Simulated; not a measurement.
A crystal relaxed with r2SCAN in a PAW code has space group I4/mmm (No. 139) and a = 3.157 Å, c = 8.308 Å.

| atom | site | x | y | z |
| --- | --- | --- | --- | --- |
| Al | 4e | 0.0000 | 0.0000 | 0.3387 |
| Xx | 2a | 0.0000 | 0.0000 | 0.0000 |

r2SCAN gives an indirect gap of 0.46 eV, from Γ–X (0.44 of the way from Γ) to G–M (0.26 of the way from G); the least direct gap is 1.47 eV at P–N (0.30 of the way from P). The LDA gap is indirect, 0.24 eV (Γ–X (0.44 of the way from Γ) to G–M (0.26 of the way from G)), below the direct gap of 1.18 eV at P–N (0.30 of the way from P). Meshes: r2SCAN 12×12×12, LDA 12×12×12. r2SCAN's ε∞ is 15.1 along x and y, 16.0 along z.

Q: Which element is Xx?
A. Ru
B. Os
C. Fe

A: B. Xx is Os: Al2Os (I4/mmm) from a database structure. Al is surrounded by 5 Os at 2.60–2.81 Å and 5 Al at 2.68 Å; Os is surrounded by 10 Al at 2.60–2.81 Å.

No spin polarisation and no zero-point or thermal motion.

No spin-orbit coupling is included; it can move band edges with weight on the heavy atoms by tenths of an eV.

Where an edge lies off the special points, it is a point of the mesh or the k point where a search put PBE's edge or least direct gap, reused for the other functionals, whose own edges may lie a little apart.

Run times: 6 timed runs behind this (inputs of 3 atoms) took 5.5 s to 5.1 min of wall time each (median 12 s), on 2 threads of Intel Xeon Platinum 8259CL (Skylake/Cascade Lake). For example: LDA single point, 5.5 s; PBE band structure, 5.6 s; r2SCAN single point, 13 s; r2SCAN relaxation, 22 s. Each time covers all that its run computed. The hosts were shared, so the times are rough. The program was a development build.
